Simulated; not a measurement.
## Is this Al₃Ir structure a true minimum?

It was relaxed at this level from a Materials Project cell.

The calculation used an electronic-structure code, DFT PBE, scalar-relativistic, plane waves, PAW. Plane waves to 420 eV, a k mesh through Γ of 12×12×6 on the computed 8-atom cell and Gaussian smearing (0.10 eV); no spin polarisation.

The cell below (8 atoms, space group P6_3/mmc (No. 194)) is relaxed within its symmetry.

```yaml
crystal:
  lattice:
    - [4.29809, 0.00000, 0.00000]
    - [-2.14905, 3.72226, 0.00000]
    - [0.00000, 0.00000, 7.79433]
  atoms:
    - { symbol: Al, position: [0.00000, 0.00000, 0.25000] }
    - { symbol: Al, position: [0.00000, 0.00000, 0.75000] }
    - { symbol: Al, position: [0.33333, 0.66667, 0.57915] }
    - { symbol: Al, position: [0.66667, 0.33333, 0.07915] }
    - { symbol: Al, position: [0.66667, 0.33333, 0.42085] }
    - { symbol: Al, position: [0.33333, 0.66667, 0.92085] }
    - { symbol: Ir, position: [0.33333, 0.66667, 0.25000] }
    - { symbol: Ir, position: [0.66667, 0.33333, 0.75000] }
```

For the test it was strained at random (σ = 1.5 % a component), the atoms were moved at random (σ = 0.05 Å), and all was relaxed again on a coarse 6×6×4 mesh (in the run’s order of axes) with 0.20 eV smearing, with no symmetry imposed.

Spin–orbit coupling, which can matter for Ir, is left out.

Problem. Does it come back?

Solution. It returns, within 1 meV/atom of the unmoved cell on that mesh and with the same symmetry when read at 0.1 Å (P2_1/m at 0.01 Å, so small strains and shifts remain). So it is stable against the distortions that fit this cell and that this random move excites. Modes that don't fit the cell aren't tested.

Wall times with 8 atoms in the input, where recorded: PBE single point, 5.9 s; PBE cell relaxation (2 runs), 90 s to 3.2 min each. They ran on one thread of AMD EPYC 7R43 (Zen 3). Launch command: `dft run input.yaml --threads 1 --pin off --max-ram 2560MiB --backend cpu --events-out ev --progress --plain --runs-dir out`. The times give a sense of scale, and aren't a controlled comparison. The hosts were shared, and the program was a development build.
